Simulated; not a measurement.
Stress against strain in ZrS2

```yaml
crystal:
  lattice:
    - [3.63000, 0.00000, 0.00000]
    - [-1.81500, 3.14367, 0.00000]
    - [0.00000, 0.00000, 5.85000]
  atoms:
    - { symbol: Zr, position: [0.00000, 0.00000, 0.00000] }
    - { symbol: S, position: [0.33333, 0.66667, 0.24920] }
    - { symbol: S, position: [0.66667, 0.33333, 0.75080] }
```

Atom numbers follow the list: Zr1, S2, S3.

The cell is COD entry 5910006, as deposited and not checked against the literature; nothing was relaxed.

Method: DFT, PBE, all-electron LAPW, scalar-relativistic.

The runs use a Γ-centred 10×10×5 k mesh, Fermi–Dirac smearing of 0.01 eV, basis error target 1 meV/atom, no spin polarisation.

The strain is applied along the Cartesian axes of the cell as listed (the other components stay zero). Fractional coordinates are held (clamped ions).

σ is the change of stress from the unstrained cell, whose pressure is 3.03 GPa (positive in compression); in σ tension is positive, so slopes are stress–strain coefficients at that pressure.

Only quantities that a quadratic follows smoothly over the whole series are listed; rougher ones are left out.

| εzz | σzz (GPa) | σxx (GPa) |
| --- | --- | --- |
| -0.0300 | -4.19 | -2.42 |
| -0.0200 | -2.76 | -1.56 |
| -0.0100 | -1.36 | -0.76 |
| 0.0000 | 0.00 | 0.00 |
| 0.0100 | 1.33 | 0.71 |
| 0.0300 | 3.89 | 2.02 |

(1) Fit the series and read off the stiffness at zero strain.

(2) One run, at εzz = 0.0200, is withheld. Predict its row.

## Answers

(1) Least-squares fits y = p0 + p1 x + p2 x² to the rows give σzz (GPa): p1 = 135, p2 = -170; σxx (GPa): p1 = 73.9, p2 = -220. So C33 = 135 GPa and C13 = 74 GPa, for these axes.

(2) The fits give 2.63, 1.39; the run gave 2.63, 1.39.

Run times: 7 timed runs behind this (inputs of 3 atoms) took 15 to 60 s of wall time each (median 18 s), on one thread of various Intel Xeon processors. Launch command of the longest: `dft run input.yaml --threads 1 --pin off --max-ram 3072MiB --backend cpu --events-out ev --progress --plain --runs-dir out`. The hosts were shared, and the program was a development build.
